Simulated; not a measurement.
Runs of the program on SnSb. The structure is cubic, space group Fm-3m (No. 225). Conventional cell: a = 6.130 Å, b = 6.130 Å, c = 6.130 Å, α = 90.00°, β = 90.00°, γ = 90.00°. Sb (site symmetry m-3m) has 6 Sn at 3.06 Å as nearest neighbours. Sn (site symmetry m-3m) is surrounded by 6 Sb at 3.06 Å. Measurements of this composition are mostly on another form, of space group No. 166.

```csv
screening (1/Å),gap on the mesh (eV),pressure (GPa)
0.6,none,(b)
0.2,none,-1.1
0.1,none,-1.4
0.15,none,(a)
0.3,none,-0.8
```

Alike in all rows: task single point; level HSE06 form with a typed share of exact exchange; potentials or basis built-in PAW; no spin polarisation; cell as given; k mesh 4 × 4 × 4; cutoff (eV) 420; smearing fermi-dirac 0.05 eV; the mesh is coarse, so values aren't converged.

**Question.** Estimate the missing entries.

**Answer.** (a) -1.2; (b) 0.1.

Caveats: all runs use coarse meshes; the PAW data sets come from PBE, with cores solved anew for the run's functional, which leaves a small shift of forces and pressure; the thresholds are loose for stress.

A k mesh can miss the band edges, and the runs leave out spin-orbit coupling on Sb, Sn.

A gap of «none» marks a metal or a gap under the smearing width.

Timing: 5 timed runs behind this (inputs of 2 atoms) took 9.3 to 9.9 s of wall time each (median 9.5 s), on 2 threads of Arm Neoverse V2. Launch command: `dft run input.yaml --threads 2 --pin off --max-ram 5632MiB --backend cpu --events-out ev --progress --plain --runs-dir out`. The hosts were shared, and the program was a development build.
